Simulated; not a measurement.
# SrHfO3 (database structure): how the settings move a single-point run

Aim: see which settings change the result for SrHfO3 (database structure), by how much, and at what cost.

Computed with an electronic-structure code (reference: DFT r2SCAN, plane waves, PAW, scalar-relativistic, no spin polarisation, unless a step's input says otherwise).

1 further run of the same task is left out (it didn't finish).

## 1. The starting structure

It takes space group Pm-3m (No. 221, cubic). Conventional cell: a = 4.121 Å, b = 4.121 Å, c = 4.121 Å, α = 90.00°, β = 90.00°, γ = 90.00°. Around Sr (site symmetry m-3m) lie 12 O at 2.91 Å. Around Hf (site symmetry m-3m) lie 6 O at 2.06 Å. O (site symmetry 4/mmm) has 2 Hf at 2.06 Å and 4 Sr at 2.91 Å as nearest neighbours.

As a file:

```cif
data_structure
_symmetry_space_group_name_H-M 'P 1'
_symmetry_Int_Tables_number 1
_cell_length_a 4.1214
_cell_length_b 4.1214
_cell_length_c 4.1214
_cell_angle_alpha 90.000
_cell_angle_beta 90.000
_cell_angle_gamma 90.000
_cell_volume 70.01
loop_
_atom_site_label
_atom_site_type_symbol
_atom_site_fract_x
_atom_site_fract_y
_atom_site_fract_z
_atom_site_occupancy
Sr1 Sr 0.00000 0.00000 0.00000 1
Hf1 Hf 0.50000 0.50000 0.50000 1
O1 O 0.50000 0.50000 0.00000 1
O2 O 0.00000 0.50000 0.50000 1
O3 O 0.50000 0.00000 0.50000 1
```

## 2. Reference

The input, input.yaml:

```yaml
crystal:
  lattice:
    - [4.121432, 0.0, 0.0]
    - [0.0, 4.121432, 0.0]
    - [0.0, 0.0, 4.121432]
  atoms:
    - { symbol: Sr, position: [0.0, 0.0, 0.0] }
    - { symbol: Hf, position: [0.5, 0.5, 0.5] }
    - { symbol: O, position: [0.5, 0.5, 0.0] }
    - { symbol: O, position: [0.0, 0.5, 0.5] }
    - { symbol: O, position: [0.5, 0.0, 0.5] }
  symmetry: { tolerance: 0.0003 }
kpoints:
  mp_grid: { grid: [5, 5, 5], shift: [0, 0, 0] }
magnetization:
  spin_polarized: false
scf:
  occupations: { method: fermi_dirac, width: 0.0933 }
hamiltonian:
  pseudopotentials: { kind: paw }
  xc: r2scan
basis:
  ecutwfc: 500
output:
  forces: true
  stress: true
  eigenvalues: true
```

Run with:

```sh
$ dft run input.yaml --threads 1 --pin off --max-ram 2560MiB --backend cpu --events-out ev --progress --plain --runs-dir out
```

## 3. Changed: pseudopotentials.source jth, ecutrho_ratio 9

Edit input.yaml of step 2 so:

```diff
@@ -19,3 +19,3 @@
 hamiltonian:
-  pseudopotentials: { kind: paw }
+  pseudopotentials: { kind: paw, source: jth }
   xc: r2scan
@@ -23,2 +23,3 @@
   ecutwfc: 500
+  ecutrho_ratio: 9
 output:
```

## 4. Variant: occupations.method cold, occupations.width 0.001, dr2_threshold 1.0e-06

Edit input.yaml of step 2 so:

```diff
@@ -17,3 +17,4 @@
 scf:
-  occupations: { method: fermi_dirac, width: 0.0933 }
+  occupations: { method: cold, width: 0.001 }
+  convergence: { dr2_threshold: 1.0e-06 }
 hamiltonian:
```

## 5. Changing settings: mixing.algorithm anderson, mixing.beta 0.2, mixing.ndim 16

Edit input.yaml of step 2 so:

```diff
@@ -18,2 +18,3 @@
   occupations: { method: fermi_dirac, width: 0.0933 }
+  mixing: { algorithm: anderson, beta: 0.2, ndim: 16 }
 hamiltonian:
```

What does the calculation give? Wanted: for each run, ending; energy change; pressure; gap; force.

As calculated:

| run | ending | energy change | pressure (GPa) | gap (eV) | force (eV/Å) | cycles | time |
| --- | --- | --- | --- | --- | --- | --- | --- |
| reference | converged | 0 | -0.4 | 4.47 | 0.00 | 7 | 2.7 s |
| 1: pseudopotentials.source jth, ecutrho_ratio 9 | converged | not comparable | -1.6 | 4.45 | 0.00 | 7 | 4.2 s |
| 2: occupations.method cold, occupations.width 0.001, dr2_threshold 1.0e-06 | converged | 0.0 meV/atom (σ→0) | -0.4 | 4.47 | 0.00 | 7 | 3.4 s |
| 3: mixing.algorithm anderson, mixing.beta 0.2, mixing.ndim 16 | converged | 0.0 meV/atom | -0.4 | 4.47 | 0.00 | 9 | 3.5 s |

Residual by cycle in the longest SCF loop of each run; runs are numbered as in the table. The quantity is the density residual dr2, in eV.

| cycle | reference | run 1 | run 2 | run 3 |
| --- | --- | --- | --- | --- |
| 1 | 0.0599 | 0.954 | 0.0595 | 0.0599 |
| 2 | 0.00826 | 0.314 | 0.00833 | 0.0194 |
| 3 | 0.00255 | 0.00445 | 0.00257 | 0.00482 |
| 4 | 3.1e-4 | 8.5e-4 | 3.2e-4 | 0.00161 |
| 5 | 1.9e-5 | 6.3e-5 | 2.0e-5 | 6.5e-5 |
| 6 | 1.5e-6 | 1.6e-6 | 1.8e-6 | 1.6e-5 |
| 7 | 3.2e-8 | 5.4e-8 | 5.2e-8 | 3.8e-6 |
| 8 | - | - | - | 2.3e-7 |
| 9 | - | - | - | 6.2e-8 |

**Reading.** Of the converged runs whose energies compare with the reference's, none moves it noticeably. Run 1 ran under the cutoff that the potentials recommend, as the log warns, so basis error is mixed into its values, and swamps them where the cutoff is far short. The gap of the reference lacks spin-orbit coupling, though the cell holds Hf.

The reference has limits of its own: spin-orbit coupling, which can shrink the gap with elements this heavy, is left out.

These are semilocal Kohn-Sham gaps, which aren't the measured quantity. Such gaps usually fall short of the measured ones.

Time and hardware: 4 of the runs behind this (inputs of 5 atoms) needed 2.7 to 4.2 s of wall time each, on one thread of Intel Xeon 6975P-C (Granite Rapids). The hosts were shared, so the times are rough. The program was a development build.
